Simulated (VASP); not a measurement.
A run of VASP 6.6.1 is set up as follows.

File INCAR:

```
SYSTEM = GaS2
  PREC = Accurate
  ENCUT = 520
  EDIFF = 1E-6
  ISMEAR = 0
  SIGMA = 0.05
  LREAL = .FALSE.
  LASPH = .TRUE.
  NELM = 100
  ALGO = Fast
  ISIF = 2
  LWAVE = .FALSE.
  LCHARG = .FALSE.
  LDIPOL = .TRUE.
  IDIPOL = 3
  DIPOL = 0.5 0.5 0.500
  GGA = PE
  NBANDS = 34
```

The input KPOINTS:

```
regular mesh
0
G
  7 5 1
  0 0 0
```

POSCAR

```
GaS2
1.0
    3.7141565524      0.0000000000      0.0000000000
    0.0000000000      5.4557851820      0.0000000000
    0.0000000000      0.0000000000     20.6355392632
S Ga
4 2
Direct
    0.5000000000      0.7476827257      0.3634506423
    0.0000000000      0.2438283829      0.4544536500
    0.5000000000      0.7438283829      0.5455463500
    0.0000000000      0.2476827257      0.6365493577
    0.5000000000      0.5073297593      0.4505905513
    0.0000000000      0.0073297593      0.5494094487
```

Potentials or basis: VASP PAW PBE potentials, release 64 (S, Ga_d).

Run with:

```console
$ cat potpaw_PBE.64/S/POTCAR potpaw_PBE.64/Ga_d/POTCAR > POTCAR
$ mpirun -np 1 vasp_std > vasp.out
```

Estimate the band gap on the k mesh.

none (metal or under the smearing width).

What does it give for the largest force?

0.371 eV/Å.

Forces in eV/Å, atoms in the order of the input:
```
S    0.000 -0.171  0.114
S    0.000  0.029 -0.370
S    0.000  0.029  0.370
S    0.000 -0.171 -0.114
Ga   0.000  0.142 -0.224
Ga   0.000  0.142  0.224
```

Timing: the PBE single point behind this (6 atoms in its input) took 3.1 min (wall time) on one MPI rank of Intel Xeon 6975P-C (Granite Rapids). The host was shared, so the time is rough.
